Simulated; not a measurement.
Runs of the program on YN. The structure is cubic, space group Fm-3m (No. 225). Conventional cell: a = 4.877 Å, b = 4.877 Å, c = 4.877 Å, α = 90.00°, β = 90.00°, γ = 90.00°. Around Y (site symmetry m-3m) lie 6 N at 2.44 Å. N (site symmetry m-3m) is surrounded by 6 Y at 2.44 Å.

```csv
task,level,potentials or basis,spin,fixed moment (μB),cell,k mesh,cutoff (eV),smearing,basis error allowed,other keys,mesh quality,gap on the mesh (eV),pressure (GPa)
single point,PBE,"all-electron LAPW, scalar-relativistic",off,-,as given,6 × 6 × 6,227,fermi-dirac 0.04 eV,0.002 eV/atom,-,not flagged,0.17,(b)
relaxation of cell and atoms,Slater exchange only,"all-electron LAPW, inner shells corrected to Dirac's equation",off,-,relaxed from: atoms moved at random,9 × 9 × 9,220,methfessel-paxton 0.05 eV,0.002 eV/atom,basis.ecutwfc = 220,not flagged,0.08,0.0
projected density of states,PBE+D3(BJ),"all-electron LAPW, scalar-relativistic","collinear, ferromagnetic start",-,cell stretched,9 × 9 × 9,500,gaussian 0.05 eV,0.001 eV/atom,basis.ecutwfc = 500,not flagged,0.36,-11.5
single point,PBE,"all-electron LAPW, scalar-relativistic",off,-,as given,5 × 5 × 5,216,fermi-dirac 0.03 eV,0.003 eV/atom,-,coarse,0.34,(a)
```

Problem. Fill in the values left out.

Solution. (a) 3.3; (b) 3.1.

Caveats: some runs use coarse meshes; an odd mesh through Γ misses points on the zone boundary, where band edges often lie (some runs); the starting moments weren't kept (some runs).

A k mesh can miss the band edges, and the runs leave out spin-orbit coupling on Y.

Timing: 4 timed runs behind this (inputs of 2 atoms) took 0.8 s to 4.9 min of wall time each, on one thread of AMD EPYC 9R45 (Zen 5) or Intel Xeon Platinum 8259CL (Skylake/Cascade Lake). Launch command: `dft run input.yaml --threads 1 --pin off --max-ram 2560MiB --backend cpu --events-out ev --progress --plain --runs-dir out`. The hosts were shared, and the program was a development build.
